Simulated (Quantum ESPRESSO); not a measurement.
# SiC: electronic dielectric constant by level of theory

The structure is cubic, space group F-43m (No. 216). Conventional cell: a = 4.358 Å, b = 4.358 Å, c = 4.358 Å, α = 90.00°, β = 90.00°, γ = 90.00°. Around Si (site symmetry -43m) lie 4 C at 1.89 Å. C (site symmetry -43m) is surrounded by 4 Si at 1.89 Å.

```csv
rung,level,program and potentials,cutoff (eV),k mesh,task,core time,chip,electronic dielectric constant,miss,notes
LDA,LDA,"Quantum ESPRESSO, GBRV 1.5 LDA",612,"8 × 8 × 8, shifted",dielectric tensor,40 s,Arm Neoverse V1,6.97,+7.4 %,-
GGA,WC,"Quantum ESPRESSO, GBRV 1.5 PBE",612,"8 × 8 × 8, shifted",dielectric tensor,40 s,Arm Neoverse V1,(a),?,potentials made for PBE
GGA,PBEsol,"Quantum ESPRESSO, GBRV 1.5 PBEsol",612,"8 × 8 × 8, shifted",dielectric tensor,41 s,Arm Neoverse V1,7.04,+8.5 %,-
GGA,PBE,"Quantum ESPRESSO, GBRV 1.5 PBE",612,"8 × 8 × 8, shifted",dielectric tensor,43 s,Arm Neoverse V1,6.94,+6.9 %,-
GGA,BLYP,"Quantum ESPRESSO, GBRV 1.5 PBE",612,"8 × 8 × 8, shifted",dielectric tensor,43 s,Arm Neoverse V1,6.67,+2.8 %,potentials made for PBE
GGA,AM05,"Quantum ESPRESSO, GBRV 1.5 PBE",612,"8 × 8 × 8, shifted",dielectric tensor,44 s,Arm Neoverse V1,7.09,+9.2 %,potentials made for PBE
GGA,WC,"Quantum ESPRESSO, GBRV 1.5 PBE",612,"6 × 6 × 6, shifted",phonons,53 s,Arm Neoverse V2,7.07,+8.9 %,potentials made for PBE; cell relaxed first (10.39 Å³/atom)
GGA,PBE,"Quantum ESPRESSO, GBRV 1.5 PBE",612,"6 × 6 × 6, shifted",phonons,55 s,Arm Neoverse V2,6.99,+7.7 %,cell relaxed first (10.49 Å³/atom)
GGA,revPBE,"Quantum ESPRESSO, GBRV 1.5 PBE",612,"6 × 6 × 6, shifted",phonons,58 s,Arm Neoverse V2,6.96,+7.2 %,potentials made for PBE; cell relaxed first (10.53 Å³/atom)
GGA,PBE,"Quantum ESPRESSO, PseudoDojo 0.4 SR PBE stringent",1116,"6 × 6 × 6, shifted",phonons,61 s,Intel Xeon 6975P-C Granite Rapids,6.92,+6.6 %,-
GGA,PBE,"Quantum ESPRESSO, unnamed-code NC SR PBE",1116,"6 × 6 × 6, shifted",phonons,82 s,Intel Xeon 6975P-C Granite Rapids,(b),?,-
non-local van der Waals functional,vdW-DF-cx,"Quantum ESPRESSO, GBRV 1.5 PBE",612,"6 × 6 × 6, shifted",phonons,4.8 min,Arm Neoverse V2,7.02,+8.2 %,potentials made for PBE; cell relaxed first (10.41 Å³/atom)
```

Times are single runs on shared hosts and different chips, so they are rough; meshes, cutoffs and the tasks' sizes weigh on the time. All rows: no spin polarisation. The cell comes from a database and isn't always the measured one. Meshes differ between rows, which moves values too. All levels ran on this one cell, unrelaxed unless noted. Meshes are those of the run's cell of 2 atoms unless a note names another. Misses use the values as printed. Runs on faulty files, with rough fits or with known faults for this quantity aren't shown. No row holds spin-orbit coupling.

Measured: 6.49 (arxiv:astro-ph/9903031). The runs are for a static lattice.

**Question.** Estimate the values left out from the other rows.

**Answer.** (a) 7.05, miss +8.6 %; (b) 6.95, miss +7.1 %.

Quantum ESPRESSO was version 7.5.
